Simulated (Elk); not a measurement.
Ba: levels along high-symmetry lines

```
CELL_PARAMETERS angstrom
2.31308 -4.01116 0.00000
2.31308 4.01116 0.00000
0.00000 0.00000 7.29468
ATOMIC_POSITIONS crystal
Ba 0.66709 0.33291 0.25000
Ba 0.33291 0.66709 0.75000
```

Atom numbers follow the list: Ba1, Ba2.

The cell is the one relaxed in the Materials Project (mp-56), not relaxed further here; entries there can be hypothetical.

No spin–orbit coupling, which matters for the heavy atoms here.

All numbers below come from DFT, PBE, all-electron APW+lo, Dirac cores, scalar-relativistic bands (Elk 11.2.3 with local patches).

Settings: a Γ-centred 7×7×4 k mesh, Fermi–Dirac smearing of 0.0544 eV, R·Kmax = 8 on the mean sphere radius, lmax = 10, no spin polarisation; Elk's stock basis has no local orbital for empty d or f shells, so empty levels can lie too high; no run of a second program bears this one out, and levels, gaps and moments can depend on Elk's basis and start.

Points in fractions of the reciprocal vectors of this cell: Γ (0, 0, 0), Y (-0.5, 0.5, 0), C0 (-0.333, 0.667, 0), Σ0 (0.333, 0.333, 0), Z (0, 0, 0.5), A0 (0.333, 0.333, 0.5), E0 (-0.333, 0.667, 0.5), T (-0.5, 0.5, 0.5). The path joins them by straight lines in the order Γ–Y–C0–Σ0–Γ–Z–A0–E0–T; legs that retrace an earlier one aren't tabulated. Energies are in eV from the Fermi level.

List the levels at Γ between -5 and 5 eV.

-2.72, -0.87, 1.02, 1.65, 1.66, 1.85, 2.08, 2.09, 2.40, 2.40, 3.71, 3.73.

List the levels at Y between -5 and 5 eV.

-0.75, -0.36, -0.11, 0.40, 1.38, 1.48, 1.86, 4.11, 4.19, 4.37, 4.45, 4.69, 4.83.

List the levels at E0 between -5 and 5 eV.

0.11 (×2), 0.20 (×2), 0.73 (×2), 2.30 (×2), 3.49 (×2).

What is the band gap?

None at this level of theory (metallic, semimetallic, or a small gap that the functional closes).

Timing: the Elk run behind this (2 atoms in its input) took 50 s on one thread (processor not recorded).
